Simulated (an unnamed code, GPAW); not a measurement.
## A script for CaC₂ (GLLB-SC)

These are simulated results from GPAW 26.7.0, not measurements. The cell began as a database structure and was relaxed with r2SCAN in plane waves (unnamed code). All runs are without spin polarisation.

The symmetry is C2/m (No. 12, monoclinic); a = 7.167 Å, b = 3.825 Å, c = 7.397 Å, β = 107.0° in the conventional setting, 16.16 Å³ an atom. Around Ca lie 9 C at 2.56–2.92 Å; around C lie 1 C at 1.25 Å and 4 Ca at 2.60–2.78 Å; around C lie 1 C at 1.25 Å and 5 Ca at 2.56–2.92 Å.

GLLB-SC is a model potential. Its fundamental gap is the Kohn-Sham gap plus a derivative discontinuity, which the script evaluates at the band edges among the listed k points. Its total energy isn't variational and serves nothing here.

run.py reads:

```python
import json
from ase import Atoms
from gpaw import GPAW, PW, FermiDirac

atoms = Atoms(['Ca', 'Ca', 'C', 'C', 'C', 'C'],
              cell=[[3.583407, -1.912633, -9.8e-05], [3.583407, 1.912633, -9.8e-05], [-2.167164, -0.0, 7.072197]],
              scaled_positions=[[0.796913, 0.796913, 0.753408], [0.203087, 0.203087, 0.246592], [0.079264, 0.079264, 0.564123], [0.920736, 0.920736, 0.435877], [0.451905, 0.451905, 0.058175], [0.548095, 0.548095, 0.941825]],
              pbc=True)
calc = GPAW(mode=PW(400), xc='GLLBSC', kpts={'size': (6, 6, 2), 'gamma': True},
            occupations=FermiDirac(0.02), maxiter=100, legacy_gpaw=True, txt='gpaw.txt')
atoms.calc = calc
res = {'energy': atoms.get_potential_energy(force_consistent=True)}
res['electrons'] = calc.get_number_of_electrons()
res['k'] = calc.get_ibz_k_points().tolist()
res['levels'] = [calc.get_eigenvalues(kpt=i).tolist() for i in range(len(res['k']))]
points = [[0.0, 0.0, 0.0], [-0.327911, 0.327911, 0.0], [-0.672089, -0.327911, 0.0], [-0.5, -0.5, 0.0], [-0.5, -0.5, 0.5], [-0.694208, -0.305792, 0.5], [-0.305792, 0.305792, 0.5], [0.0, 0.0, 0.5], [-0.5, 0.0, 0.5], [0.364583, 0.375, -0.25], [0.0, 0.5, 0.5]]
bands = calc.fixed_density(kpts=points, symmetry='off', nbands=round(res['electrons']) // 2 + 6, convergence={'bands': -2}, txt='bands.txt')
res['points'] = [bands.get_eigenvalues(kpt=i).tolist() for i in range(len(points))]
homo, lumo = bands.get_homo_lumo()
potential = calc.hamiltonian.xc.response.calculate_discontinuity_potential(homo, lumo)
res['discontinuity'] = bands.hamiltonian.xc.response.calculate_discontinuity(potential)
json.dump(res, open('results.json', 'w'))
print('free energy (eV):', round(res['energy'], 5))
```

Command: `python run.py`.

The log gpaw.txt, trimmed of paths, versions and times, then the last line on the terminal. An iter line gives the energy in eV and the logarithms of the changes of orbitals (plane waves alone) and density (c: converged):

```
___ ___ ___ _ _ _
 |   |   |_  | | | |

 | | | | | . | | | |

 |__ |  _|___|_____|  26.7.0
 |___|_|

Input parameters:
  kpts: {gamma: True,
         size: (6, 6, 2)}
  maxiter: 100
  mode: {ecut: 400.0,
         name: pw}
  occupations: {fixmagmom: False,
                name: fermi-dirac,
                width: 0.02}
  xc: GLLBSC

System changes: positions, numbers, cell, pbc, initial_charges, initial_magmoms

Initialize ...

species:
  Ca:
    name:    Calcium
    Z:       20.0
    valence: 10
    core:    10
    charge:  0.0  # [|e|]
    compensation charges:
      type: gauss
      rc: 0.37  # [Å]
      lmax: 2
    cutoffs:
      filter: 2.10  # [Å]
      core: 1.17  # [Å]
    projectors
    | kind |    occ | energy [eV] | rcut [Å] |

    |------|--------|-------------|----------|

    |   3s |  2.000 |     -47.199 |    1.175 |

    |   4s |  2.000 |      -5.401 |    1.175 |

    |   3p |  6.000 |     -27.958 |    1.154 |

    |    p |        |      -0.747 |    1.154 |

    |    d |        |       0.000 |    0.937 |

    Using partial waves for Ca as LCAO basis

  C:
    name:    Carbon
    Z:       6.0
    valence: 4
    core:    2
    charge:  0.0  # [|e|]
    compensation charges:
      type: gauss
      rc: 0.20  # [Å]
      lmax: 2
    cutoffs:
      filter: 1.14  # [Å]
      core: 1.14  # [Å]
    projectors
    | kind |    occ | energy [eV] | rcut [Å] |

    |------|--------|-------------|----------|

    |   2s |  2.000 |     -16.165 |    0.635 |

    |   2p |  2.000 |      -7.173 |    0.635 |

    |    s |        |      11.046 |    0.635 |

    |    p |        |      20.038 |    0.635 |

    |    d |        |       0.000 |    0.635 |

    Using partial waves for C as LCAO basis

Reference energy: -41065.144801  # eV

Spin-paired calculation

Convergence criteria:
 Maximum [total energy] change in last 3 cyles: 0.0005 eV / valence electron
 Maximum integral of absolute [dens]ity change: 0.0001 electrons / valence electron
 Maximum integral of absolute [eigenst]ate change: 4e-08 eV^2 / valence electron
 Maximum number of scf [iter]ations: 100
 (Square brackets indicate name in SCF output, whereas a 'c' in
 the SCF output indicates the quantity has converged.)

Symmetries present (total): 4

  ( 1  0  0)  ( 0  1  0)  ( 0 -1  0)  (-1  0  0)
  ( 0  1  0)  ( 1  0  0)  (-1  0  0)  ( 0 -1  0)
  ( 0  0  1)  ( 0  0  1)  ( 0  0 -1)  ( 0  0 -1)

72 k-points: 6 x 6 x 2 Monkhorst-Pack grid + [1/12,1/12,1/4]
26 k-points in the irreducible part of the Brillouin zone
       k-points in crystal coordinates                weights
   0:     0.00000000    0.00000000    0.00000000          1/72
   1:     0.00000000    0.00000000    0.50000000          1/72
   2:     0.16666667   -0.16666667    0.00000000          2/72
   3:     0.16666667   -0.16666667    0.50000000          2/72
   4:     0.16666667    0.00000000    0.00000000          4/72
   5:     0.16666667    0.00000000    0.50000000          4/72
   6:     0.16666667    0.16666667    0.00000000          2/72
   7:     0.16666667    0.16666667    0.50000000          2/72
   8:     0.33333333   -0.33333333    0.00000000          2/72
   9:     0.33333333   -0.33333333    0.50000000          2/72
[... 6 lines left out ...]
  Pulay-stress correction: 0.000000 eV/Ang^3 (de/decut=0.000000)
  Using FFTW library
  ScaLapack parameters: grid=1x1, blocksize=None
  Wavefunction extrapolation:
    Improved wavefunction reuse through dual PAW basis

Occupation numbers: Fermi-Dirac:
  width: 0.0200  # eV

Eigensolver
   Davidson(niter=2)

Densities:
  Coarse grid: 20*20*35 grid
  Fine grid: 40*40*70 grid
  Total Charge: 0.000000

Density mixing:
  Method: separate
  Backend: msr1
  Linear mixing parameter: 0.05
  old densities: 10
  Width of damping distribution: 1.1
  Damping of long wavelength oscillations: 20

Hamiltonian:
  XC and Coulomb potentials evaluated on a 40*40*70 grid
  Using the GLLBSC Exchange-Correlation functional
  External potential:
    NoExternalPotential

XC parameters: GLLBSC functional being used consists of
  -----------------------------------------------------------------------
  | Weight | Module     | Description                                   |

  -----------------------------------------------------------------------
  |  1.000 | SCREENING  | GGA_X_PBE_SOL with 2 nearest neighbor stencil |

  |  1.000 | RESPONSE   | eps=0.0500 eV                                 |

  |  1.000 | XC         | GGA_C_PBE_SOL with 2 nearest neighbor stencil |

  -----------------------------------------------------------------------

Total number of cores used: 1

Number of atoms: 6
Number of atomic orbitals: 26
Number of bands in calculation: 26
Number of valence electrons: 36
Bands to converge: occupied

... initialized

Initializing position-dependent things.

Density initialized from atomic densities
Creating initial wave functions:
  26 bands from LCAO basis set
Positions:
   0 Ca     4.078569    0.000000    5.328094    ( 0.0000,  0.0000,  0.0000)
   1 Ca     0.921081   -0.000000    1.743907    ( 0.0000,  0.0000,  0.0000)
   2 C     -0.654477   -0.000000    3.989573    ( 0.0000,  0.0000,  0.0000)
   3 C      5.654127   -0.000000    3.082428    ( 0.0000,  0.0000,  0.0000)
   4 C      3.112644    0.000000    0.411336    ( 0.0000,  0.0000,  0.0000)
   5 C      1.887006   -0.000000    6.660665    ( 0.0000,  0.0000,  0.0000)

Unit cell:
           periodic     x           y           z      points  spacing
  1. axis:    yes    3.583407   -1.912633   -0.000098    20     0.1670
  2. axis:    yes    3.583407    1.912633   -0.000098    20     0.1670
  3. axis:    yes   -2.167164   -0.000000    7.072197    35     0.2021

  Lengths:   4.061893   4.061893   7.396795
  Angles:  104.980869 104.980869  56.181879

Effective grid spacing dv^(1/3) = 0.1906

iter:   1   -46.755701
iter:   2   -49.134727   -0.82  -0.95
iter:   3   -46.618475   -0.07  -0.91
iter:   4   -43.383290   -1.26  -0.83
iter:   5   -42.777457   -0.70  -0.96
iter:   6   -42.097589   -2.23  -1.49
iter:   7   -41.874731   -2.43  -2.05
iter:   8   -41.904033   -3.00  -1.90
iter:   9   -42.039895   -2.66  -2.18
iter:  10   -42.002392   -3.40  -2.69
iter:  11   -41.991589   -3.58  -3.03
iter:  12   -41.990822c  -3.69  -3.30
iter:  13   -41.990780c  -3.80  -3.38
iter:  14   -41.991234c  -3.92  -3.52
iter:  15   -41.989731c  -4.01  -3.54
iter:  16   -41.990463c  -4.13  -3.62
iter:  17   -41.988971c  -4.20  -3.67
iter:  18   -41.988273c  -4.36  -3.61
iter:  19   -41.988646c  -4.47  -4.10c
iter:  20   -41.987997c  -4.61  -4.02c
iter:  21   -41.987964c  -4.64  -4.48c
iter:  22   -41.988277c  -4.69  -4.40c
iter:  23   -41.988204c  -4.74  -4.65c
iter:  24   -41.988363c  -4.78  -4.57c
iter:  25   -41.988398c  -4.83  -4.74c
iter:  26   -41.988332c  -4.89  -4.66c
iter:  27   -41.988140c  -4.89  -4.54c
iter:  28   -41.988360c  -4.92  -4.47c
iter:  29   -41.988609c  -4.97  -4.39c
iter:  30   -41.988441c  -5.02  -4.31c
iter:  31   -41.988611c  -5.12  -4.27c
iter:  32   -41.988578c  -5.34  -4.19c
iter:  33   -41.988534c  -5.45  -4.10c
iter:  34   -41.988562c  -5.55  -4.02c
iter:  35   -41.988393c  -5.66  -4.10c
iter:  36   -41.988622c  -5.76  -4.02c
iter:  37   -41.988619c  -5.95  -4.06c
iter:  38   -41.988491c  -6.15  -3.88
iter:  39   -41.988553c  -6.35  -4.01c
iter:  40   -41.988517c  -6.53  -3.89
iter:  41   -41.988547c  -6.71  -3.98
iter:  42   -41.988591c  -6.87  -3.91
iter:  43   -41.988631c  -7.03  -3.97
iter:  44   -41.988116c  -6.68  -3.91
iter:  45   -41.987663c  -7.29  -4.05c
iter:  46   -41.987213c  -6.82  -4.08c
iter:  47   -41.986841c  -7.61c -4.21c

Converged after 47 iterations.

Energy contributions relative to reference atoms: (reference = -41065.144801)

Kinetic:        +55.514355
Potential:      -48.812965
External:        +0.000000
XC:             -47.311283
Entropy (-ST):   -0.000000
Local:           -1.376947
SIC:             +0.000000
--------------------------
Free energy:    -41.986841
Extrapolated:   -41.986841

GLLBSC response reference energy: 0.48658 eV (from HOMO)

Showing only first 2 kpts
 Kpt  Band  Eigenvalues  Occupancy
  0    16      0.11515    2.00000
  0    17      0.42841    2.00000
  0    18      4.46917    0.00000
  0    19      5.34581    0.00000

  1    16      0.38131    2.00000
  1    17      0.39590    2.00000
  1    18      4.85950    0.00000
  1    19      5.13921    0.00000

Fermi level: 3.16215

Gap: 3.079 eV
Transition (v -> c):
  (s=0, k=25, n=17, [0.50, 0.50, 0.50]) -> (s=0, k=19, n=18, [0.50, 0.00, 0.50])
Direct/indirect transitions are different
Direct gap: 3.481 eV
Transition at: (s=0, k=19, n=17, [0.50, 0.00, 0.50])

free energy (eV): -41.98684
```

The gap in the log is over the mesh alone; results.json adds the listed points. GLLB-SC gives a gap of 4.57 eV (3.031 eV Kohn-Sham over the listed points plus 1.534 eV discontinuity). On the same cell, plane-wave PBE (unnamed code, 8×8×4 k points and the special points) gives a gap of 2.26 eV and r2SCAN a gap of 2.62 eV; on shared hosts these took about 10 and 29 core-seconds on the 6-atom cell. Semilocal gaps usually lie below measured ones.
